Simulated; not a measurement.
ZrS: the effect of target pressure

The system is ZrS.

```xyz
2
Lattice="0.0000 2.6250 2.6250 2.6250 0.0000 2.6250 2.6250 2.6250 0.0000" Properties=species:S:1:pos:R:3 pbc="T T T"
Zr    0.0000    0.0000    0.0000
S     2.6250    2.6250    2.6250
```

Alike in all runs:

```yaml
Program: an electronic-structure code
Task: relaxation of cell and atoms
Functional: PBEsol
Potentials_or_basis: all-electron LAPW, scalar-relativistic
Basis_error_allowed: 0.001 eV/atom
k_mesh: 9 × 9 × 9
Occupations: fermi-dirac, width 0.05 eV
Spin: no spin polarisation
```

Each run relaxes the cell or the atoms first.

One run gave: relaxed volume 16.24 Å³/atom. Which target pressure did it use?
A. 20 GPa
B. 0 GPa
C. 30 GPa
D. 5 GPa
E. 10 GPa

E.

| target pressure | relaxed volume (Å³/atom) |
| --- | --- |
| 0 GPa | 17.23 |
| 5 GPa | 16.70 |
| 10 GPa | 16.24 |
| 20 GPa | 15.49 |
| 30 GPa | 14.88 |

Caveats: the volume moved by over 15 % (some runs).

Cost: 5 timed runs behind this (PBEsol cell relaxation; inputs of 2 atoms) took 6.1 to 7.5 s of wall time each (median 6.7 s), on one thread of AMD EPYC 9R45 (Zen 5). The hosts were shared, and the program was a development build.
